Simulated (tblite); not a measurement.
# GFN1-xTB (tblite) on ZrS2: a test of settings

Which settings matter? One reference run, then one change at a time; some changes are unwise on purpose.

Method: GFN1-xTB (tblite), atoms fixed, no spin polarisation, in tblite 0.8.0.

## 1. The structure to begin with

The structure is trigonal, space group P-3m1 (No. 164). The conventional cell has a = 3.674 Å, b = 3.674 Å, c = 5.857 Å, α = 90.00°, β = 90.00°, γ = 120.00°. Around Zr (site symmetry -3m) lie 6 S at 2.57 Å. S (site symmetry 3m) has 3 Zr at 2.57 Å as nearest neighbours.

Structure file:

```xyz
3
Lattice="3.6744 0.0000 0.0000 -1.8372 3.1821 0.0000 0.0000 0.0000 5.8571" Properties=species:S:1:pos:R:3 pbc="T T T"
Zr    0.0000    0.0000    0.0000
S     1.8372    1.0607    4.4149
S     0.0000    2.1214    1.4422
```

The structure type (database structure) is imposed and need not be the compound's stable one.

## 2. The reference run

The input, run.py:

```python
import json
from ase import Atoms
from ase.build import make_supercell
from ase.units import Bohr, GPa, Hartree
from tblite.interface import Calculator

atoms = Atoms(['Zr', 'S', 'S'],
              cell=[[3.67436193, 0.0, 0.0], [-1.83718096, 3.18209077, 0.0], [0.0, 0.0, 5.8571358]],
              scaled_positions=[[0.0, 0.0, 0.0], [0.666666667, 0.333333333, 0.753764822], [0.333333333, 0.666666667, 0.246235178]],
              pbc=True)
cluster = make_supercell(atoms, [[3, 0, 0], [0, 3, 0], [0, 0, 2]])
calc = Calculator('GFN1-xTB', cluster.numbers, cluster.positions / Bohr, lattice=cluster.cell[:] / Bohr, periodic=cluster.pbc)
calc.set('temperature', 0.02 / Hartree)
calc.set('max-iter', 150)
res = calc.singlepoint()
levels = res.get('orbital-energies') * Hartree
nv = round(res.get('orbital-occupations').sum() / 2)
cells = len(cluster) // len(atoms)
out = {'energy_per_cell': res.get('energy') * Hartree / cells, 'homo': levels[nv - 1], 'lumo': levels[nv],
       'stress': (-res.get('virial') * Hartree / cluster.get_volume() / GPa).tolist(), 'charges': res.get('charges')[:len(atoms)].tolist(), 'electrons': 2 * nv / cells}
json.dump(out, open('results.json', 'w'))
for key, value in out.items():
    print(key, value)
```

The run is started by

```
$ python run.py
```

Log:

```text
------------------------------------------------------------
  cycle        total energy    energy error   density error
------------------------------------------------------------
      1     -144.7138404282  -1.4480267E+02   1.0970924E+00
      2      71.71991807732   2.1643376E+02   3.2649168E+00
      3     -149.2714949391  -2.2099141E+02   8.1772596E-01
      4     -158.3036567166  -9.0321618E+00   3.8632643E-01
      5     -159.2002539807  -8.9659726E-01   3.1449648E-01
      6     -161.3038838849  -2.1036299E+00   3.7030840E-02
      7     -161.3250160739  -2.1132189E-02   3.8156443E-03
      8     -161.3222281269   2.7879469E-03   1.1961255E-02
      9     -161.3204496844   1.7784425E-03   1.4883040E-02
     10     -161.3250089866  -4.5593021E-03   1.5364125E-03
     11     -161.3250664813  -5.7494697E-05   3.9123021E-05
     12     -161.3250664955  -1.4251441E-08   3.5400547E-05
     13     -161.3250665290  -3.3495184E-08   4.1275457E-06
------------------------------------------------------------

 total:                                   2.754 sec
energy_per_cell -243.8821478181824
homo -8.008503556059837
lumo -7.311432133090803
stress [[1.070499140417124, 0.00024902464496420957, 2.9102982877251715e-05], [0.00024902464496379557, 1.0707865545153834, 3.651418953408929e-05], [2.9102982877127757e-05, 3.651418953410729e-05, -5.444450226885568]]
charges [0.8251800136058176, -0.4126166402181357, -0.4125781287538268]
electrons 16.0
```

Wall time 3.3 s (1 thread of Arm Neoverse V2, shared host); peak memory 0.12 GiB.

Gap 0.70 eV; pressure -1.1 GPa. The 54 atoms of the cluster fold only a few k-points onto the zone centre, so gap and energy may not be converged in the cluster's size.

## 3. Change: temperature = 0.3

run.py: that of step 2 with these lines changed.

```diff
@@ -12,3 +12,3 @@
 calc = Calculator('GFN1-xTB', cluster.numbers, cluster.positions / Bohr, lattice=cluster.cell[:] / Bohr, periodic=cluster.pbc)
-calc.set('temperature', 0.02 / Hartree)
+calc.set('temperature', 0.3 / Hartree)
 calc.set('max-iter', 150)
```

The run is started by

```
$ python run.py
```

Log:

```text
------------------------------------------------------------
  cycle        total energy    energy error   density error
------------------------------------------------------------
      1     -144.7364389617  -1.4482527E+02   1.0966934E+00
      2      70.85399282044   2.1559043E+02   3.2603902E+00
      3     -149.4361547156  -2.2029015E+02   8.1403535E-01
      4     -158.8883353886  -9.4521807E+00   3.5393157E-01
      5     -159.7995277453  -9.1119236E-01   2.7554321E-01
      6     -161.4601037326  -1.6605760E+00   1.0623673E-02
      7     -161.4591968407   9.0689197E-04   1.2510064E-02
      8     -161.4605783166  -1.3814759E-03   8.6234339E-03
      9     -161.4625982426  -2.0199260E-03   4.1799332E-03
     10     -161.4629771105  -3.7886786E-04   2.8862722E-03
     11     -161.4631351856  -1.5807514E-04   3.1130925E-04
     12     -161.4631337893   1.3963093E-06   3.8027629E-04
     13     -161.4631366963  -2.9070061E-06   1.2437896E-04
     14     -161.4631370363  -3.4000593E-07   2.2879348E-06
------------------------------------------------------------

 total:                                   2.864 sec
energy_per_cell -244.09087503337878
homo -8.032351240975881
lumo -7.080595064509863
stress [[1.6009654424868873, 0.00020908438283674338, 2.736806125122928e-05], [0.00020908438283614265, 1.60120674173486, 3.434249544750259e-05], [2.7368061251300072e-05, 3.4342495447740584e-05, -4.963287320143646]]
charges [0.7890030035647593, -0.39452809007966533, -0.39449794709158015]
electrons 16.0
```

Run time: 3.4 s. Hardware: 1 thread of Arm Neoverse V2, shared host; peak memory 0.13 GiB.

Against the reference run the gap moves by +0.25 eV and the energy by -69.6 meV/atom. At a high electronic temperature the free energy holds a large −TS term.

## 4. Change: accuracy = 10.0

run.py: that of step 3 with these lines changed.

```diff
@@ -12,4 +12,5 @@
 calc = Calculator('GFN1-xTB', cluster.numbers, cluster.positions / Bohr, lattice=cluster.cell[:] / Bohr, periodic=cluster.pbc)
-calc.set('temperature', 0.3 / Hartree)
+calc.set('temperature', 0.02 / Hartree)
 calc.set('max-iter', 150)
+calc.set('accuracy', 10.0)
 res = calc.singlepoint()
```

The run is started by

```
$ python run.py
```

Log:

```text
------------------------------------------------------------
  cycle        total energy    energy error   density error
------------------------------------------------------------
      1     -144.7138434341  -1.4480267E+02   1.0970924E+00
      2      71.71992633646   2.1643377E+02   3.2649167E+00
      3     -149.2714934138  -2.2099142E+02   8.1772601E-01
      4     -158.3036564664  -9.0321631E+00   3.8632650E-01
      5     -159.2002528180  -8.9659635E-01   3.1449662E-01
      6     -161.3038844531  -2.1036316E+00   3.7030972E-02
      7     -161.3250168162  -2.1132363E-02   3.8156571E-03
      8     -161.3222288495   2.7879667E-03   1.1961293E-02
      9     -161.3204504188   1.7784307E-03   1.4883048E-02
     10     -161.3250097256  -4.5593068E-03   1.5364137E-03
     11     -161.3250672204  -5.7494802E-05   3.9123242E-05
     12     -161.3250672347  -1.4251953E-08   3.5400607E-05
------------------------------------------------------------

 total:                                   1.987 sec
energy_per_cell -243.88214888496037
homo -8.008455844707166
lumo -7.311299389267079
stress [[1.0708035582149094, 0.0002492183950113053, 2.9102739053458372e-05], [0.0002492183950112626, 1.0710911962375538, 3.651373747197344e-05], [2.9102739053478616e-05, 3.6513737472530594e-05, -5.44463651433026]]
charges [0.825257542146522, -0.41265755643709473, -0.4126177983063964]
electrons 16.0
```

Run time: 2.5 s. Hardware: 1 thread of Arm Neoverse V2, shared host; peak memory 0.12 GiB.

Against the reference run the gap moves by 0.00 eV and the energy by 0.0 meV/atom.

## 5. Change: method = IPEA1-xTB

run.py: that of step 4 with these lines changed.

```diff
@@ -11,6 +11,5 @@
 cluster = make_supercell(atoms, [[3, 0, 0], [0, 3, 0], [0, 0, 2]])
-calc = Calculator('GFN1-xTB', cluster.numbers, cluster.positions / Bohr, lattice=cluster.cell[:] / Bohr, periodic=cluster.pbc)
+calc = Calculator('IPEA1-xTB', cluster.numbers, cluster.positions / Bohr, lattice=cluster.cell[:] / Bohr, periodic=cluster.pbc)
 calc.set('temperature', 0.02 / Hartree)
 calc.set('max-iter', 150)
-calc.set('accuracy', 10.0)
 res = calc.singlepoint()
```

The run is started by

```
$ python run.py
```

Log:

```text
------------------------------------------------------------
  cycle        total energy    energy error   density error
------------------------------------------------------------
      1     -156.3008929287  -1.5665673E+02   1.1227323E+00
      2     -152.0506738767   4.2502191E+00   1.0966265E+00
      3     -163.0231946526  -1.0972521E+01   5.6553303E-01
      4     -164.8867738029  -1.8635792E+00   1.7417981E-01
      5     -165.3525532084  -4.6577941E-01   1.8257418E-02
      6     -165.3558087059  -3.2554975E-03   8.3692078E-03
      7     -165.3566197156  -8.1100971E-04   1.8532647E-04
      8     -165.3566200577  -3.4209955E-07   5.8955892E-05
      9     -165.3566200998  -4.2104574E-08   7.7590903E-06
------------------------------------------------------------

 total:                                   2.417 sec
energy_per_cell -249.976823401138
homo -11.600625454267139
lumo -10.146481857301826
stress [[-0.6887747777694283, -1.3117817348278888e-07, 1.170602303891127e-07], [-1.3117817332627413e-07, -0.688774652469672, -1.5745330432244065e-08], [1.1706023072818039e-07, -1.5745329887175558e-08, -3.4922570483432196]]
charges [0.6753560436502879, -0.3376780218312898, -0.33767802183263046]
electrons 16.0
```

It took 3 s on 1 thread of Arm Neoverse V2, shared host; peak memory 0.12 GiB.

Totals of another method or basis aren't compared here.

## 6. Change: charge = -2.0

run.py: that of step 5 with these lines changed.

```diff
@@ -11,3 +11,3 @@
 cluster = make_supercell(atoms, [[3, 0, 0], [0, 3, 0], [0, 0, 2]])
-calc = Calculator('IPEA1-xTB', cluster.numbers, cluster.positions / Bohr, lattice=cluster.cell[:] / Bohr, periodic=cluster.pbc)
+calc = Calculator('GFN1-xTB', cluster.numbers, cluster.positions / Bohr, lattice=cluster.cell[:] / Bohr, charge=-2.0, periodic=cluster.pbc)
 calc.set('temperature', 0.02 / Hartree)
```

The run is started by

```
$ python run.py
```

Log:

```text
------------------------------------------------------------
  cycle        total energy    energy error   density error
------------------------------------------------------------
      1     -142.9766129081  -1.4306544E+02   1.1078380E+00
      2      66.91982760431   2.0989644E+02   3.2643712E+00
      3     -150.9419365867  -2.1786176E+02   7.9723400E-01
      4     -158.6806114768  -7.7386749E+00   3.9395171E-01
      5     -160.1156064931  -1.4349950E+00   2.8547949E-01
      6     -160.4081161862  -2.9250969E-01   2.6024737E-01
      7     -161.7825945508  -1.3744784E+00   5.0885241E-02
      8     -161.7879825897  -5.3880389E-03   4.7103622E-02
      9     -161.8320066511  -4.4024061E-02   2.0912555E-02
     10     -161.8346212341  -2.6145831E-03   1.7823410E-02
     11     -161.8415324076  -6.9111735E-03   6.6442461E-03
     12     -161.8419832176  -4.5080999E-04   5.3233498E-03
     13     -161.8426763134  -6.9309580E-04   2.7191355E-03
     14     -161.8428491949  -1.7288146E-04   6.0637354E-04
     15     -161.8426253752   2.2381962E-04   2.9108347E-03
     16     -161.8428541503  -2.2877511E-04   2.7151072E-04
     17     -161.8428548646  -7.1426894E-07   2.1508023E-04
     18     -161.8428540292   8.3541494E-07   2.7621525E-04
     19     -161.8428549755  -9.4629044E-07   2.0545646E-04
     20     -161.8428560699  -1.0944261E-06   2.8347861E-05
     21     -161.8428560856  -1.5688016E-08   9.2779345E-06
------------------------------------------------------------

 total:                                   3.271 sec
energy_per_cell -244.66491290174787
homo -6.656259843402262
lumo -6.65625984128196
stress [[1.3276499921470808, 9.60167598223885e-05, 2.985654698118501e-05], [9.601675982252378e-05, 1.3277607141802525, 3.731121844644618e-05], [2.985654698076504e-05, 3.731121844656158e-05, -4.971264317918182]]
charges [0.8416746828862023, -0.47642060952908555, -0.4763811281214161]
electrons 16.11111111111111
```

It took 3.8 s on 1 thread of Arm Neoverse V2, shared host; peak memory 0.12 GiB.

A charged periodic cell is another system, so nothing is compared.

## 7. Change: cluster = 1x1x1

run.py: that of step 6 with these lines changed.

```diff
@@ -10,4 +10,4 @@
               pbc=True)
-cluster = make_supercell(atoms, [[3, 0, 0], [0, 3, 0], [0, 0, 2]])
-calc = Calculator('GFN1-xTB', cluster.numbers, cluster.positions / Bohr, lattice=cluster.cell[:] / Bohr, charge=-2.0, periodic=cluster.pbc)
+cluster = make_supercell(atoms, [[1, 0, 0], [0, 1, 0], [0, 0, 1]])
+calc = Calculator('GFN1-xTB', cluster.numbers, cluster.positions / Bohr, lattice=cluster.cell[:] / Bohr, periodic=cluster.pbc)
 calc.set('temperature', 0.02 / Hartree)
```

The run is started by

```
$ python run.py
```

Log:

```text
------------------------------------------------------------
  cycle        total energy    energy error   density error
------------------------------------------------------------
      1     -7.288929819688  -7.2938649E+00   1.1126981E+00
      2      5.271805688428   1.2560736E+01   3.5117197E+00
      3     -8.063056473077  -1.3334862E+01   7.2951446E-01
      4     -8.599191490915  -5.3613502E-01   2.0108966E-01
      5     -8.616465992774  -1.7274502E-02   1.4276602E-01
      6     -8.641893901408  -2.5427909E-02   1.2359812E-02
      7     -8.640542830578   1.3510708E-03   3.6784951E-02
      8     -8.641509383245  -9.6655267E-04   2.3347229E-02
      9     -8.638788818487   2.7205648E-03   5.3023428E-02
     10     -8.641225874198  -2.4370557E-03   2.7916963E-02
     11     -8.641903783921  -6.7790972E-04   1.4548597E-02
     12     -8.641508332943   3.9545098E-04   2.3265036E-02
     13     -8.642131320022  -6.2298708E-04   4.5633549E-03
     14     -8.642152701301  -2.1381279E-05   1.7300685E-03
     15     -8.642156239914  -3.5386132E-06   1.8894587E-04
     16     -8.642156282889  -4.2974563E-08   7.7399744E-06
------------------------------------------------------------

 total:                                   0.126 sec
energy_per_cell -235.16505069659559
homo -11.404811173528008
lumo -11.269883542659816
stress [[10.391910262317838, -4.067002355544577e-05, 3.981566956253479e-06], [-4.0670023554779263e-05, 10.391863557282432, 3.4779207938034884e-06], [3.981566954926449e-06, 3.47792079402167e-06, 18.820932711791123]]
charges [0.6670765917353121, -0.33354005899878053, -0.3335365327365759]
electrons 16.0
```

Wall time 0.65 s (1 thread of Arm Neoverse V2, shared host); peak memory 0.096 GiB.

Against the reference run the gap moves by -0.56 eV and the energy by +2905.7 meV/atom. One cell at the zone centre alone can't describe the crystal.

## 8. Change: cluster = 4x4x3

run.py: that of step 7 with these lines changed.

```diff
@@ -10,3 +10,3 @@
               pbc=True)
-cluster = make_supercell(atoms, [[1, 0, 0], [0, 1, 0], [0, 0, 1]])
+cluster = make_supercell(atoms, [[4, 0, 0], [0, 4, 0], [0, 0, 3]])
 calc = Calculator('GFN1-xTB', cluster.numbers, cluster.positions / Bohr, lattice=cluster.cell[:] / Bohr, periodic=cluster.pbc)
```

The run is started by

```
$ python run.py
```

Log:

```text
------------------------------------------------------------
  cycle        total energy    energy error   density error
------------------------------------------------------------
      1     -386.0494793688  -3.8628636E+02   1.0976494E+00
      2      203.7351595174   5.8978464E+02   3.2970905E+00
      3     -397.9748404590  -6.0171000E+02   8.1823400E-01
      4     -422.0355943595  -2.4060754E+01   3.8847395E-01
      5     -424.4612524003  -2.4256580E+00   3.1696906E-01
      6     -430.2048536003  -5.7436012E+00   3.3903299E-02
      7     -430.2522065675  -4.7352967E-02   3.7540370E-03
      8     -430.2430821622   9.1244053E-03   1.3033560E-02
      9     -430.2409648129   2.1173493E-03   1.4338058E-02
     10     -430.2522477300  -1.1282917E-02   1.7546188E-03
     11     -430.2524312369  -1.8350684E-04   3.7426409E-04
     12     -430.2524402709  -9.0340337E-06   8.3891914E-05
     13     -430.2524407089  -4.3800196E-07   1.5640048E-05
------------------------------------------------------------

 total:                                  20.032 sec
energy_per_cell -243.91177608450175
homo -7.996460879588525
lumo -7.312289501047285
stress [[1.0111891060121732, 0.00030499349631451725, 1.1811130395240091e-05], [0.00030499349631383366, 1.0115414644648661, 1.409296891141239e-05], [1.1811130395348449e-05, 1.4092968911663604e-05, -5.923003759465638]]
charges [0.8245319857661124, -0.4123080458484823, -0.4122827738954889]
electrons 16.0
```

Wall time 21 s (1 thread of Arm Neoverse V2, shared host); peak memory 0.32 GiB.

Against the reference run the gap moves by -0.01 eV and the energy by -9.9 meV/atom. Another cluster folds other k-points onto the zone centre, and changes which images the real-space sums reach.

## 9. Results

| change | ends | gap (eV) | energy (meV/atom) | pressure (GPa) | time |
| --- | --- | --- | --- | --- | --- |
| none | converged | 0.70 | 0 | -1.1 | 3.3 s |
| temperature = 0.3 | converged | +0.25 | -69.6 | +0.5 | 3.4 s |
| accuracy = 10.0 | converged | 0.00 | 0.0 | 0.0 | 2.5 s |
| method = IPEA1-xTB | converged | +0.76 | – | -0.5 | 3 s |
| charge = -2.0 | converged | – | – | – | 3.8 s |
| cluster = 1x1x1 | converged | -0.56 | +2905.7 | +14.3 | 0.65 s |
| cluster = 4x4x3 | converged | -0.01 | -9.9 | -0.2 | 21 s |

The first row holds values, the others changes from it. Keys are the program's: temperature in eV (tblite) or K (CP2K), cutoffs in Ry, CUTOFP in Å. Among the numerical settings, cluster = 1x1x1 moves the energy most (+2905.7 meV/atom). The changed runs test settings; they are no properties of the crystal.
